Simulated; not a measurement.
Structures of CuI: which is lowest?

Plane-wave DFT with scalar-relativistic PAW potentials, cutoff 420 eV, Γ-centred meshes chosen by cell and gap, Gaussian smearing with energies taken to zero width. Every cell was relaxed (cell and atoms) in a run of its own, within the symmetry of its start. Functional: PBE.

Relaxed structures (starts from databases or built by putting these elements on another compound's sites):
A. R-3m, 4 atoms in the computed cell, a = 4.456 Å, c = 20.540 Å; sites (symmetry × multiplicity) Cu 3m × 6, I -3m × 3 + -3m × 3; start: database
B. P6_3mc, 4 atoms in the computed cell, a = 4.289 Å, c = 7.057 Å; sites (symmetry × multiplicity) Cu 3m. × 2, I 3m. × 2; start: database
C. Fm-3m, 2 atoms in the computed cell, a = 5.736 Å; sites (symmetry × multiplicity) Cu m-3m × 4, I m-3m × 4; start: built
D. F-43m, 8 atoms in the computed cell, a = 6.079 Å; sites (symmetry × multiplicity) Cu -43m × 4, I -43m × 4; start: database
E. P6_3/mmc, 4 atoms in the computed cell, a = 4.389 Å, c = 8.203 Å; sites (symmetry × multiplicity) Cu -6m2 × 2, I -6m2 × 2; start: built

Q: Rank them by energy. Could pressure change the order?

A:
| structure | group | E − E(lowest) (meV/atom) | V (Å³/atom) | gap on mesh (eV) |
| --- | --- | --- | --- | --- |
| D | F-43m | 0.0 | 28.09 | 1.10 |
| B | P6_3mc | 3.3 | 28.10 | 1.14 |
| E | P6_3/mmc | 75 | 34.21 | 1.15 |
| C | Fm-3m | 235 | 23.60 | 0.00 |
| A | R-3m | 248 | 29.43 | 0.00 |

D is lowest, 3 meV/atom under B. C is denser by 4.49 Å³/atom, so pressure favours it: ΔE/ΔV, with ΔE in eV and 1 eV/Å³ = 160.2 GPa, gives about 8 GPa for equal enthalpy if both cells were rigid, a rough figure since the two compress differently. Other structures may lie lower than all of these, and vibrations aren't counted.

Spin-orbit coupling is left out, which matters for the bands of heavy elements.

Cost: 5 timed runs behind this (PBE cell relaxation; inputs of 2 to 8 atoms) took 5.4 s to 6 min of wall time each (median 2.1 min), on 1 to 2 threads of various AMD EPYC, Arm Neoverse and Intel Xeon processors. Launch command of the longest: `dft run input.yaml --threads 2 --pin off --max-ram 5120MiB --backend cpu --events-out ev --progress --plain --runs-dir out`. The hosts were shared, so the times are rough. The program was a development build.
